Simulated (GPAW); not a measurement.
# SiGe (P6_3mc) in GPAW: reference runs

How does SiGe come out in PBEsol? The cell is run as given and disturbed.

Program: GPAW 26.7.0. These are calculated values, not measurements. Logs are shortened: lines on timing, memory, paths and dates and some standing lists are left out, and cuts for length are marked. The log counts tension as positive stress, the text compression.

### 1 The structure

Symmetry: P6_3mc, No. 186, hexagonal system. Conventional cell: a = 3.904 Å, b = 3.904 Å, c = 6.451 Å, α = 90.00°, β = 90.00°, γ = 120.00°. Ge (site symmetry 3m) is surrounded by 4 Si at 2.40 to 2.41 Å. Around Si (site symmetry 3m) lie 4 Ge at 2.40 to 2.41 Å.

The cell comes from a database or a generator and needn't be the stable form of this composition.

### 2 Single point, PBEsol

run.py reads:

```python
from ase import Atoms
from ase.dft.bandgap import bandgap
from ase.io import write
from ase.units import Bohr, GPa
from gpaw import GPAW, PW, setup_paths
from gpaw.elf import elf_from_dft_calculation

setup_paths.insert(0, '.')

atoms = Atoms(['Ge', 'Ge', 'Si', 'Si'],
              cell=[[3.9044512986, 0.0, 0.0],
                    [-1.9522256493, 3.3813540124, 0.0],
                    [0.0, 0.0, 6.450783]],
              scaled_positions=[[0.3333333333, 0.6666666667, 0.000392],
                                [0.6666666667, 0.3333333333, 0.500392],
                                [0.3333333333, 0.6666666667, 0.374607],
                                [0.6666666667, 0.3333333333, 0.874607]],
              pbc=True)

calc = GPAW(mode=PW(600),
            xc='PBEsol',
            kpts={'size': (8, 8, 4), 'gamma': True},
            occupations={'name': 'fermi-dirac', 'width': 0.05},
            nbands=18,
            convergence={'density': 1e-05, 'energy': 1e-05},
            maxiter=150,
            txt='gpaw.txt')
atoms.calc = calc
energy = atoms.get_potential_energy()
forces = atoms.get_forces()
stress = atoms.get_stress()
calc.write('gs.gpw')
write('result.traj', atoms)
print(f'Energy: {energy:.6f} eV')
print('Forces (eV/A):')
print(forces.round(4))
print('Stress (GPa):', (stress / GPa).round(3))
print('Fermi level:', round(calc.get_fermi_level(), 4), 'eV')
print(f'Gap: {bandgap(calc)[0]:.4f} eV, direct: {bandgap(calc, direct=True)[0]:.4f} eV')

# fields on the real-space grid
write('density.cube', atoms, data=calc.get_pseudo_density() * Bohr**3)
write('potential.cube', atoms, data=calc.get_electrostatic_potential())
write('elf.cube', atoms, data=elf_from_dft_calculation(calc).data)
```

Potentials or basis: PAW data sets generated in the run's folder for this functional, pw.

The run is started by

```console
$ gpaw-setup -f PBEsol Ge Si
$ OMP_NUM_THREADS=1 python run.py
```

gpaw.txt:

```text
__  _  _
 | _ |_)|_||  |
 |__||  | ||/\| - 26.7.0

Input parameters:
  mode=PW(ecut=600.0),
  convergence={'density': 1e-05, 'energy': 1e-05},
  kpts=MonkhorstPack(size=(8, 8, 4), gamma=True),
  maxiter=150,
  nbands=18,
  occupations=Occupations(name='fermi-dirac', width=0.05),
  xc=XC(name='PBEsol')

Diagonalizing LCAO Hamiltonian
Converting LCAO to pw mode

            Si

            Ge
        Si

        Ge

Atoms  # Å, Bohr magnetons
|   | symbol |         x |        y |        z |    initial magnetic moments |
|---|--------|-----------|----------|----------|-----------------------------|
| 0 |     Ge | -0.000000 | 2.254236 | 0.002529 | ( 0.0000,  0.0000,  0.0000) |
| 1 |     Ge |  1.952226 | 1.127118 | 3.227920 | ( 0.0000,  0.0000,  0.0000) |
| 2 |     Si | -0.000000 | 2.254236 | 2.416508 | ( 0.0000,  0.0000,  0.0000) |
| 3 |     Si |  1.952226 | 1.127118 | 5.641900 | ( 0.0000,  0.0000,  0.0000) |

Unit cell  # Å
| periodic |         x |        y |        z |  lengths |     angles |
|----------|-----------|----------|----------|----------|------------|
|      yes |  3.904451 | 0.000000 | 0.000000 | 3.904451 |  90.000000 |
|      yes | -1.952226 | 3.381354 | 0.000000 | 3.904451 |  90.000000 |
|      yes |  0.000000 | 0.000000 | 6.450783 | 6.450783 | 120.000000 |

Number of symmetries: 6
Symmetry operations  # r_c * U_cc + t_c -> r_c
|   | kind |            matrix            |
|---|------|------------------------------|
| 0 |  σ   |  1, 1, 0,  0,-1, 0,  0, 0, 1 |
| 1 |  E   |  1, 0, 0,  0, 1, 0,  0, 0, 1 |
| 2 |  C3  |  0, 1, 0, -1,-1, 0,  0, 0, 1 |
| 3 |  σ   |  0,-1, 0, -1, 0, 0,  0, 0, 1 |
| 4 |  σ   | -1, 0, 0,  1, 1, 0,  0, 0, 1 |
| 5 |  C3  | -1,-1, 0,  1, 0, 0,  0, 0, 1 |

BZ-sampling:
  Number of BZ points: 256
  Number of IBZ points: 35

  Monkhorst-Pack size: [8, 8, 4]
  Monkhorst-Pack shift: [0.0625, 0.0625, 0.125]

K-points  # in reciprocal-cell coordinates
|     |                                coordinates |     weight |
|-----|--------------------------------------------|------------|
|   0 | (  0.00000000,   0.00000000,   0.00000000) | 0.00390625 |
|   1 | (  0.00000000,   0.00000000,   0.25000000) | 0.00781250 |
|   2 | (  0.00000000,   0.00000000,   0.50000000) | 0.00390625 |
|   3 | (  0.12500000,   0.00000000,  -0.25000000) | 0.02343750 |
|   4 | (  0.12500000,   0.00000000,   0.00000000) | 0.02343750 |
|   5 | (  0.12500000,   0.00000000,   0.25000000) | 0.02343750 |
|   6 | (  0.12500000,   0.00000000,   0.50000000) | 0.02343750 |
|   7 | (  0.25000000,  -0.12500000,   0.00000000) | 0.02343750 |
|   8 | (  0.25000000,  -0.12500000,   0.25000000) | 0.04687500 |
|   9 | (  0.25000000,  -0.12500000,   0.50000000) | 0.02343750 |
| ... |                                            |            |
|  34 | (  0.50000000,   0.50000000,   0.50000000) | 0.01171875 |

Plane wave coefficients: 2864
Cutoff: 600.0 eV

Spin-components: 1 (collinear spins)
Bands:           18
Projectors:      20
Spin-degeneracy: 2
Datatype:        complex128

Parallelization:
  kpt:    1
  domain: 1
  band:   1

Density:
  Valence electrons: 16.0
  Components: 1
  Grid points: [24 24 40]
  Charge: 0.0  # |e|

Potential:
  Grid points: [24 24 40]

species:
  Ge:
    name:    Germanium
    Z:       32.0
    valence: 4
    core:    28
    charge:  0.0  # [|e|]
    compensation charges:
      type: gauss
      rc: 0.32  # [Å]
      lmax: 2
    cutoffs:
      filter: 1.77  # [Å]
      core: 3.42  # [Å]
    projectors
    | kind |    occ | energy [eV] | rcut [Å] |
    |------|--------|-------------|----------|
    |   4s |  2.000 |     -11.738 |    1.005 |
    |   4p |  2.000 |      -3.898 |    1.005 |
    |    s |        |      15.473 |    1.005 |
    |    p |        |      23.314 |    1.005 |
    |    d |        |       0.000 |    1.005 |

    Using partial waves for Ge as LCAO basis

  Si:
    name:    Silicon
    Z:       14.0
    valence: 4
    core:    10
    charge:  0.0  # [|e|]
    compensation charges:
      type: gauss
      rc: 0.33  # [Å]
      lmax: 2
    cutoffs:
      filter: 1.86  # [Å]
      core: 2.06  # [Å]
    projectors
    | kind |    occ | energy [eV] | rcut [Å] |
    |------|--------|-------------|----------|
    |   3s |  2.000 |     -10.768 |    1.058 |
    |   3p |  2.000 |      -4.057 |    1.058 |
    |    s |        |      16.444 |    1.058 |
    |    p |        |      23.155 |    1.058 |
    |    d |        |       0.000 |    1.058 |

    Using partial waves for Si as LCAO basis

Reference energy: -129854.913297  # eV

eigensolver:
[... 26 lines left out ...]
convergence criteria:
- Maximum integral of absolute [dens]ity change: 1e-05 electrons / valence electron
- Maximum [total energy] change in last 3 cyles: 1e-05 eV / valence electron
- Maximum integral of absolute [eigenst]ate change: 4e-08 eV^2 / valence electron
maximum number of iterations: 150

SCF iterations
|iter     | |      energy | eigst |  dens |
|---------|-|-------------|-------|-------|
|iter:   1| |  -21.376967 | -0.25 |       |
|iter:   2| |  -21.357646 | -2.57 | -0.86 |
|iter:   3| |  -21.184164 | -2.31 | -0.89 |
|iter:   4| |  -21.179501 | -3.25 | -1.51 |
|iter:   5| |  -21.179616 | -4.95 | -2.39 |
|iter:   6| |  -21.179635c| -6.18 | -3.11 |
|iter:   7| |  -21.179637c| -7.04 | -3.58 |
|iter:   8| |  -21.179636c| -7.70c| -3.87 |
|iter:   9| |  -21.179636c| -8.11c| -4.66 |
|iter:  10| |  -21.179636c| -8.94c| -5.25c|

Converged in 10 steps
Energy contributions relative to reference atoms: (reference = -129854.913297)

Energy contributions:
  Kinetic:          41.208298
  Coulomb:         -36.702728
  Zero:             -0.021521
  External:          0.000000
  Xc:              -25.663489
  Entropy:          -0.000392
  Spinorbit:         0.000000
  ----------------------------
  Free energy:     -21.179832
  Extrapolated:    -21.179636

dipole moment: (0.000119, 0.000206, -17.514394)  # |e|*Ang

Fermi level: 5.950
Eigenvalues  # (at kpt = [0.000, 0.000, 0.000])
| band index |      eig [eV] | occ [0-2] |
|------------|---------------|-----------|
|          0 |        -6.842 |     2.000 |
|          1 |        -4.695 |     2.000 |
|          2 |        -1.685 |     2.000 |
|          3 |         4.221 |     2.000 |
|          4 |         4.221 |     2.000 |
|          5 |         5.492 |     2.000 |
[... 8 lines left out ...]
|         14 |        10.077 |     0.000 |
|         15 |        12.253 |     0.000 |
|        ... |               |           |
|         17 |        12.313 |     0.000 |

Gap: 0.345 eV
Transition (v -> c):
  (s=0, k=0, n=7, [0.00, 0.00, 0.00]) -> (s=0, k=32, n=8, [0.50, 0.50, 0.00])
Direct/indirect transitions are different
Direct gap: 0.405 eV
Transition at: (s=0, k=0, n=7, [0.00, 0.00, 0.00])

Forces  # eV/Ang
|        x |       y |        z |
|----------|---------|----------|
| -0.00000 | 0.00000 |  0.01536 |  # Ge   0
|  0.00000 | 0.00000 |  0.01534 |  # Ge   1
| -0.00000 | 0.00000 | -0.01537 |  # Si   2
|  0.00000 | 0.00000 | -0.01535 |  # Si   3

Stress tensor  # eV/Ang^3
|         x |         y |         z |
|-----------|-----------|-----------|
| -0.002750 | -0.000000 |  0.000000 |
|  0.000000 | -0.002750 | -0.000000 |
|  0.000000 | -0.000000 | -0.001566 |

# Writing to gs.gpw (mode='')
```

Run time: 30 s. Hardware: 1 thread of Arm Neoverse V2, shared host; peak memory 0.2 GiB.

Results:

```
Free energy            : -21.1798 eV
Pressure               : 0.4 GPa
Largest force          : 0.015 eV/Å
Band gap on the k mesh : 0.34 eV, indirect (least direct gap 0.41 eV)
```

Forces on the atoms (eV/Å):
```
Ge   0.000  0.000  0.015
Ge   0.000  0.000  0.015
Si   0.000  0.000 -0.015
Si   0.000  0.000 -0.015
```

Stress tensor (GPa, compression positive):
```
0.44 0.00 0.00
0.00 0.44 0.00
0.00 0.00 0.25
```

A k mesh can miss the band edges. A hybrid or GW would open this gap; PBEsol tends to underestimate it.

### 3 Single point, PBEsol (atoms moved at random, drawn with an rms of 0.05 Å)

run.py reads:

```python
from ase import Atoms
from ase.dft.bandgap import bandgap
from ase.io import write
from ase.units import GPa
from gpaw import GPAW, PW, setup_paths

setup_paths.insert(0, '.')

atoms = Atoms(['Ge', 'Ge', 'Si', 'Si'],
              cell=[[3.9044512986, 0.0, 0.0],
                    [-1.9522256493, 3.3813540124, 0.0],
                    [0.0, 0.0, 6.450783]],
              scaled_positions=[[0.31957, 0.658137, -0.005374],
                                [0.656959, 0.328743, 0.501293],
                                [0.34568, 0.672794, 0.375558],
                                [0.686218, 0.339749, 0.869655]],
              pbc=True)

calc = GPAW(mode=PW(600),
            xc='PBEsol',
            kpts={'size': (8, 8, 4), 'gamma': True},
            occupations={'name': 'fermi-dirac', 'width': 0.05},
            nbands=18,
            convergence={'density': 1e-05, 'energy': 1e-05},
            maxiter=150,
            txt='gpaw.txt')
atoms.calc = calc
energy = atoms.get_potential_energy()
forces = atoms.get_forces()
stress = atoms.get_stress()
calc.write('gs.gpw')
write('result.traj', atoms)
print(f'Energy: {energy:.6f} eV')
print('Forces (eV/A):')
print(forces.round(4))
print('Stress (GPa):', (stress / GPa).round(3))
print('Fermi level:', round(calc.get_fermi_level(), 4), 'eV')
print(f'Gap: {bandgap(calc)[0]:.4f} eV, direct: {bandgap(calc, direct=True)[0]:.4f} eV')
```

Potentials or basis: PAW data sets generated in the run's folder for this functional, pw.

The run is started by

```console
$ gpaw-setup -f PBEsol Ge Si
$ OMP_NUM_THREADS=1 python run.py
```

gpaw.txt:

```text
__  _  _
 | _ |_)|_||  |
 |__||  | ||/\| - 26.7.0

Input parameters:
  mode=PW(ecut=600.0),
  convergence={'density': 1e-05, 'energy': 1e-05},
  kpts=MonkhorstPack(size=(8, 8, 4), gamma=True),
  maxiter=150,
  nbands=18,
  occupations=Occupations(name='fermi-dirac', width=0.05),
  xc=XC(name='PBEsol')

Diagonalizing LCAO Hamiltonian
Converting LCAO to pw mode

            Si

            Ge
        Si

        Ge

Atoms  # Å, Bohr magnetons
|   | symbol |         x |        y |         z |    initial magnetic moments |
|---|--------|-----------|----------|-----------|-----------------------------|
| 0 |     Ge | -0.037086 | 2.225394 | -0.034667 | ( 0.0000,  0.0000,  0.0000) |
| 1 |     Ge |  1.923284 | 1.111596 |  3.233732 | ( 0.0000,  0.0000,  0.0000) |
| 2 |     Si |  0.036245 | 2.274955 |  2.422643 | ( 0.0000,  0.0000,  0.0000) |
| 3 |     Si |  2.016038 | 1.148812 |  5.609956 | ( 0.0000,  0.0000,  0.0000) |

Unit cell  # Å
| periodic |         x |        y |        z |  lengths |     angles |
[... 163 lines left out ...]
  Xc:              -25.720318
  Entropy:          -0.001302
  Spinorbit:         0.000000
  ----------------------------
  Free energy:     -21.047546
  Extrapolated:    -21.046895

dipole moment: (0.078091, -0.004467, 23.239254)  # |e|*Ang

Fermi level: 5.987
Eigenvalues  # (at kpt = [0.000, 0.000, 0.000])
| band index |      eig [eV] | occ [0-2] |
|------------|---------------|-----------|
|          0 |        -6.860 |     2.000 |
|          1 |        -4.723 |     2.000 |
|          2 |        -1.672 |     2.000 |
|          3 |         4.103 |     2.000 |
|          4 |         4.215 |     2.000 |
|          5 |         5.366 |     2.000 |
[... 8 lines left out ...]
|         14 |        10.201 |     0.000 |
|         15 |        12.230 |     0.000 |
|        ... |               |           |
|         17 |        12.357 |     0.000 |

Gap: 0.136 eV
Transition (v -> c):
  (s=0, k=0, n=7, [0.00, 0.00, 0.00]) -> (s=0, k=129, n=8, [0.50, 0.50, 0.00])
Direct/indirect transitions are different
Direct gap: 0.249 eV
Transition at: (s=0, k=0, n=7, [0.00, 0.00, 0.00])

Forces  # eV/Ang
|        x |        y |        z |
|----------|----------|----------|
|  1.38695 |  0.73618 |  0.49479 |  # Ge   0
|  0.75833 |  0.41206 | -0.25447 |  # Ge   1
| -0.76253 | -0.42318 | -0.40239 |  # Si   2
| -1.38276 | -0.72507 |  0.16209 |  # Si   3

Stress tensor  # eV/Ang^3
|         x |         y |         z |
|-----------|-----------|-----------|
| -0.008124 | -0.004536 | -0.013228 |
| -0.004536 | -0.003949 | -0.007013 |
| -0.013228 | -0.007013 | -0.002211 |

# Writing to gs.gpw (mode='')
```

stdout:

```text
Energy: -21.046895 eV
Forces (eV/A):
[[ 1.387   0.7362  0.4948]
 [ 0.7583  0.4121 -0.2545]
 [-0.7625 -0.4232 -0.4024]
 [-1.3828 -0.7251  0.1621]]
Stress (GPa): [-1.302 -0.633 -0.354 -1.124 -2.119 -0.727]
Fermi level: 5.9867 eV
Gap: 0.1359 eV, direct: 0.2487 eV
```

Wall time 99 s (1 thread of Arm Neoverse V2, shared host); peak memory 0.35 GiB.

Results:

| Quantity | Value |
| --- | --- |
| Free energy | -21.0475 eV |
| Pressure | 0.8 GPa |
| Largest force | 1.646 eV/Å |
| Band gap on the k mesh | 0.14 eV, indirect (least direct gap 0.25 eV) |

Forces in eV/Å, atoms in the order of the input:
```
Ge   1.387  0.736  0.495
Ge   0.758  0.412 -0.254
Si  -0.763 -0.423 -0.402
Si  -1.383 -0.725  0.162
```

Stress tensor (GPa, compression positive):
```
1.30 0.73 2.12
0.73 0.63 1.12
2.12 1.12 0.35
```

A k mesh can miss the band edges.
